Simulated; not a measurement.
YSb:

```xyz
2
Lattice="0.0000 3.0950 3.0950 3.0950 0.0000 3.0950 3.0950 3.0950 0.0000" Properties=species:S:1:pos:R:3 pbc="T T T"
Sb    0.0000    0.0000    0.0000
Y     3.0950    3.0950    3.0950
```

Base run:

| Item | Value |
| --- | --- |
| Program | unnamed code |
| Functional | LDA |
| Potentials or basis | all-electron LAPW, scalar-relativistic |
| Cutoff | 182 eV |
| Density cutoff | 727 eV |
| Basis error allowed | 0.001 eV/atom |
| k mesh | 8 × 8 × 8 |
| Occupations | fermi-dirac, width 0.05 eV |
| Spin | no spin polarisation |

Its results: pressure -3.9 GPa.

Problem. After a change of settings the same cell gave: pressure 0.6 GPa. Which change was it?
A. functional from LDA to BLYP
B. functional from LDA to PBEsol; potentials or basis from all-electron LAPW, scalar-relativistic to all-electron LAPW, non-relativistic
C. functional from LDA to r2SCAN
D. functional from LDA to PBEsol; k mesh from 8 × 8 × 8 to 6 × 6 × 6

Solution. C.

Not every run made on this cell is shown here.

Timing: 10 timed runs behind this (inputs of 2 atoms) took 5 to 14 s of wall time each (median 11 s), on one thread of various Arm Neoverse and Intel Xeon processors. The hosts were shared, so the times are rough. The program was a development build.
